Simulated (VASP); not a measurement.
A run of VASP 6.6.1 is set up as follows.

Contents of run.py:

```python
from ase.calculators.vasp import Vasp
from ase.filters import FrechetCellFilter
from ase.io import read
from ase.optimize import BFGS

atoms = read('AlAs.cif')
calc = Vasp(
    directory='calc',
    pp='PBE',
    setups='recommended',
    prec='Accurate',
    encut=600,
    ediff=1e-06,
    ismear=0,
    sigma=0.1,
    lreal=False,
    lasph=True,
    nelm=100,
    algo='Fast',
    isif=2,
    lwave=False,
    lcharg=False,
    gga='91',
    kpts=[10, 10, 10],
    gamma=True,
)
atoms.calc = calc
opt = BFGS(FrechetCellFilter(atoms), trajectory='relax.traj')
converged = opt.run(fmax=0.005, steps=40)
print('converged:', converged)

print('energy (eV):', atoms.get_potential_energy())
print('free energy (eV):', atoms.get_potential_energy(force_consistent=True))
print('forces (eV/A):')
print(atoms.get_forces())
print('stress (eV/A^3, Voigt):', atoms.get_stress())
print('Fermi level (eV):', calc.get_fermi_level())
print('cell (A, degrees):', atoms.cell.cellpar())
print('volume (A^3):', atoms.get_volume())
print('scaled positions:')
print(atoms.get_scaled_positions())
```

Contents of AlAs.cif:

```cif
data_AlAs
_cell_length_a 4.00279007
_cell_length_b 4.00279007
_cell_length_c 4.00279007
_cell_angle_alpha 60.00000000
_cell_angle_beta 60.00000000
_cell_angle_gamma 60.00000000
_space_group_name_H-M_alt 'P1'
_space_group_name_Hall 'P 1'
_space_group_IT_number 1
loop_
_space_group_symop_operation_xyz
'x,y,z'
loop_
_atom_site_label
_atom_site_type_symbol
_atom_site_symmetry_multiplicity
_atom_site_Wyckoff_symbol
_atom_site_fract_x
_atom_site_fract_y
_atom_site_fract_z
_atom_site_occupancy
As1 As 1 a 0.7500000000 0.7500000000 0.7500000000 1
Al1 Al 1 a 0.0000000000 0.0000000000 0.0000000000 1
```

Potentials or basis: VASP PAW PBE potentials, release 64 (As, Al).

Command:

```bash
$ python run.py
```

Task: Predict the relaxed volume.

Result: 23.53 Å³/atom.

Task: What does it give for the relaxed cell?

Result: a = 4.052 Å, b = 4.052 Å, c = 4.052 Å, α = 60.00°, β = 60.00°, γ = 60.00°.

Task: What does it give for the space group after relaxing (to 0.05 Å)?

Result: F-43m (No. 216).

Task: Estimate the band gap on the k mesh.

Result: 1.51 eV, indirect (least direct gap 1.78 eV).

The path:
```
step  energy change (eV)  largest force (eV/Å)  pressure (GPa)  volume (Å³)
   1              0.0000                0.0000            2.70        45.35
   2             -0.0055                0.0000            2.07        45.72
   3             -0.0138                0.0000            0.08        47.00
   4             -0.0138                0.0000            0.00        47.05
```

Caveat: the PAW data sets were made with another functional, which shifts forces and pressure a little. A k mesh can miss the band edges.

Cost: the PW91 cell relaxation behind this (2 atoms in its input) needed 50 s of wall time on one MPI rank of Intel Xeon 6975P-C (Granite Rapids). The host was shared, so the time is rough.
